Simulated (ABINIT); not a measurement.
A run of ABINIT 10.8.3 (patched build):

File run.abi:

```
# Datasets: ground state, then fixed potential
ndtset 2

# Pseudopotentials
pp_dirpath "./"
pseudos "La.GGA_PBE-JTH.xml, S.GGA_PBE-JTH.xml"

# Structure
acell 3*1.0 Angstrom
rprim
     0.0000000000     2.9270000000     2.9270000000
     2.9270000000     0.0000000000     2.9270000000
     2.9270000000     2.9270000000     0.0000000000
ntypat 2
znucl 57 16
natom 2
typat 1 2
xred
     0.0000000000     0.0000000000     0.0000000000
     0.5000000000     0.5000000000     0.5000000000

# Plane-wave basis
ecut 25.0
pawecutdg 47.0

# Exchange and correlation
ixc -116133

# Bands and occupations
occopt 3
tsmear 0.05 eV

# SCF cycle
nstep 100

# Output
iomode 3
prtwf 0
prteig 0
prtebands 0
enunit 1
prtden1 1

# Dataset 1
kptopt1 1
ngkpt1 8 8 8
nshiftk1 1
shiftk1 0.0 0.0 0.0
nband1 16
tolvrs1 1.0e-9

# Dataset 2: bands along G-X-W-K-G-L-U-W-L-K
iscf2 -2
getden2 1
nband2 20
nbdbuf2 2
tolwfr2 1.0e-12
kptopt2 -9
ndivsm2 8
prteig2 1
prtvol2 -3
kptbounds2
     0.0000000000     0.0000000000     0.0000000000
     0.5000000000     0.0000000000     0.5000000000
     0.5000000000     0.2500000000     0.7500000000
     0.3750000000     0.3750000000     0.7500000000
     0.0000000000     0.0000000000     0.0000000000
     0.5000000000     0.5000000000     0.5000000000
     0.6250000000     0.2500000000     0.6250000000
     0.5000000000     0.2500000000     0.7500000000
     0.5000000000     0.5000000000     0.5000000000
     0.3750000000     0.3750000000     0.7500000000
```

Potentials or basis: JTH PAW PBE v2.0.

Launch:

```bash
$ abinit run.abi > log 2>&1
```

Hardware: 1 thread of Arm Neoverse V2, with other jobs on the host.

Question: Estimate the wall time of this run.

Answer: Run time: 2.2 min on 1 thread of Arm Neoverse V2 (shared host), peak memory 0.22 GiB. Counts: scf iterations 11, mpi ranks 1, k points 29, bands 16, plane waves 2035.
